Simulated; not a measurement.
Crystal: YbS.

```xyz
2
Lattice="0.0000 2.8385 2.8385 2.8385 0.0000 2.8385 2.8385 2.8385 0.0000" Properties=species:S:1:pos:R:3 pbc="T T T"
Yb    2.8385    2.8385    2.8385
S     0.0000    0.0000    0.0000
```

```yaml
Program: an electronic-structure code
Task: relaxation of cell and atoms
Functional: PBEsol
Dispersion: D3(BJ)
Potentials_or_basis: built-in PAW
Cutoff: "420 eV (not typed: the program's choice for these potentials)"
k_mesh: 8 × 8 × 8
Occupations: fermi-dirac, width 0.05 eV
Spin: collinear spin, ferromagnetic start
Starting_moments: "[1.0, 0.0] μB"
```

At the start: volume 22.87 Å³/atom.

**Question.** How do energy, volume and symmetry change on relaxing?

**Answer.** It ends after 5 steps and the volume is 19.49 Å³/atom (-14.8 %); space group Fm-3m (No. 225, to 0.05 Å); moment 0.00 μB per cell.

The path:
```
step  energy change (eV)  largest force (eV/Å)  volume (Å³)
   1              0.0000                0.0000        45.74
   2             -0.2200                0.0000        39.37
   3             -0.2210                0.0000        38.85
   4             -0.2211                0.0000        38.98
   5             -0.2201                0.0000        38.98
```

Final structure:
```
Yb S
1.0
     0.00000    2.69112    2.69112
     2.69112    0.00000    2.69112
     2.69112    2.69112    0.00000
Yb S
1 1
Direct
  0.50000 0.50000 0.50000
  0.00000 0.00000 0.00000
```

Caveat: the plane-wave basis is chosen anew once the cell has moved, so the energies of steps on either side of that aren't comparable; the volume moved by -15 % from the deposited cell, more than functionals usually miss; without U or exact exchange the f levels are misplaced, which can shift volumes; the PAW data sets come from PBE, with cores solved anew for the run's functional, which leaves a small shift of forces and pressure; the starting moments weren't kept.

The PBEsol+D3(BJ) cell relaxation behind this (2 atoms in its input) took 11 s (wall time) on 2 threads of Arm Neoverse V1, with a peak memory of 0.36 GiB. The command was `dft run input.yaml --threads 2 --pin off --max-ram 5632MiB --backend cpu --events-out ev --progress --plain --runs-dir out`. The host was shared, so the time is rough. The program was a development build.
